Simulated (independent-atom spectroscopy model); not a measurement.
Simulated ion backscattering from a thin film (Rutherford cross sections with L'Ecuyer screening, mean atomic weights, no energy loss or resonances); ideal resolution, and atoms about as light as the ion give no peak. Conditions: 1 MeV ⁴He ions, scattering angle 170°.

Question: Which composition gives this spectrum?

```
energy (keV)  relative intensity
         875               100.0
         922                60.0
```

In this model the signal per atom, relative to the largest, is 0.417 for the peak at 875, 1.00 for the peak at 922.

A. Sn₂Pt
B. Sn₃Pt₂
C. Sn₄Pt
D. SnPt₃

Answer: C. Assignments: 875 Sn, 922 Pt. Intensity over signal per atom gives Sn 100.0/0.417 ≈ 240, Pt 60.0/1.00 ≈ 60, in the ratio 4 : 1.
